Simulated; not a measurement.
The cell is COD entry 9008835, as deposited and not checked against the literature; nothing was relaxed. The listed cell was then made from it by scaling, straining or moving an atom.

An input for BP: DFT, PBE, PAW with the program's default frozen-core files, scalar-relativistic.

```yaml
crystal:
  lattice:
    - [0.0, 2.269, 2.269]
    - [2.269, 0.0, 2.269]
    - [2.269, 2.269, 0.0]
  atoms:
    - { symbol: B, position: [0.0038168797, 0.0038168797, 0.0038168797] }
    - { symbol: P, position: [0.75, 0.75, 0.75] }
kpoints:
  mp_grid: { grid: [12, 12, 12] }
scf:
  occupations: { method: fermi_dirac, width: 0.08 }
hamiltonian:
  xc: pbe
  pseudopotentials: { kind: paw }
output:
  forces: true
  stress: true
  eigenvalues: true
  efg: { contact_densities: true }
```

Set-up and iterations as logged by the program (the results part is left out, to be predicted):

```
Engine: dft
Pseudopotentials: kind: paw
Pseudopotential: B, paw, valence charge 3, recommended cutoff 420 eV (normal)
Pseudopotential: P, paw, valence charge 5, recommended cutoff 420 eV (normal)
Functional definition: PBE
  parameter kappa = 0.804
  parameter beta = 0.06672455060314922
  exchange = pbe_x(kappa = kappa, mu = beta*pi^2/3)
  correlation = pbe_c(beta = beta)
Crystal: 2 atoms, lattice volume = 23.363 Å³
Basis set: ecut = 420 eV, 459 PW (Γ), exchange–correlation on 48×48×48 points (8 copies of the dense FFT grid, shifted against one another)
Bands: 8, of which v1, the nominal top of the filled ones, is band 4 counted from 1 (3 counted from 0)
Symmetry: 6 space group operations
Space group: R3m (ITA 160), of the structure as read, at distance tolerance 2.9e-5 Å
k-points: 189 of 1728 (time reversal used)
Non-local potential: B, projectors of the file, l = 0: 2, l = 1: 2, l = 2: 1
Non-local potential: P, projectors of the file, l = 0: 2, l = 1: 2, l = 2: 2
PAW form: soft (Blöchl's): semilocal exchange-correlation on the pseudo side does not see the compensation charge
PAW one-centre angular grid: B, 110 points (default); XC on 64 Gauss nodes
PAW one-centre angular grid: P, 110 points (default); XC on 64 Gauss nodes
Initial density: superposition of atomic densities (neutral atoms: chi_scale 0, normalization atom), corrected by the library's trained network
Initial wavefunctions: pseudopotential atomic-orbital guess
Functional: x = pbe(κ = 0.804, μ = 0.2195149727645171), c = pbe(β = 0.06672455060314922)
SCF iter   1: F=—  HF=-912.438235 eV  |F-HF|=—  |Δ(HF+E_count)|=         —  Δρ=1.58e-3  dr2=5.11e-4  ethr=1.77e-3  ⟨swp⟩=6.1  Hψ=13954  notcnv=0
SCF iter   2: F=—  HF=-912.438422 eV  |F-HF|=—  |Δ(HF+E_count)|=   1.88e-4  Δρ=8.66e-4  dr2=1.70e-4  ethr=6.39e-6  ⟨swp⟩=2.3  Hψ=3700  notcnv=0
SCF iter   3: F=—  HF=-912.438391 eV  |F-HF|=—  |Δ(HF+E_count)|=   3.17e-5  Δρ=4.04e-4  dr2=1.76e-5  ethr=2.12e-6  ⟨swp⟩=2.0  Hψ=2145  notcnv=0
SCF iter   4: F=—  HF=-912.438412 eV  |F-HF|=—  |Δ(HF+E_count)|=   2.19e-5  Δρ=1.20e-4  dr2=4.11e-6  ethr=2.20e-7  ⟨swp⟩=2.0  Hψ=2266  notcnv=0
SCF iter   5: F=—  HF=-912.438412 eV  |F-HF|=—  |Δ(HF+E_count)|=   9.41e-7  Δρ=3.05e-5  dr2=2.70e-7  ethr=5.14e-8  ⟨swp⟩=2.0  Hψ=2150  notcnv=0
SCF iter   6: F=-912.438411 eV  HF=-912.438411 eV  |F-HF|=1.55e-8  |Δ(HF+E_count)|=   6.64e-8  Δρ=8.57e-6  dr2=2.16e-8  ethr=1.25e-9  ⟨swp⟩=5.3  Hψ=7717  notcnv=0
```

(1) What pressure will this run report?

(2) How large will the largest force be?

Results:

(1) 1.20 GPa (positive in compression).

(2) 0.544 eV/Å.

Timing: the run behind this (2 atoms in its input) needed 9.3 s of wall time on one thread (processor not recorded). The program was a development build.
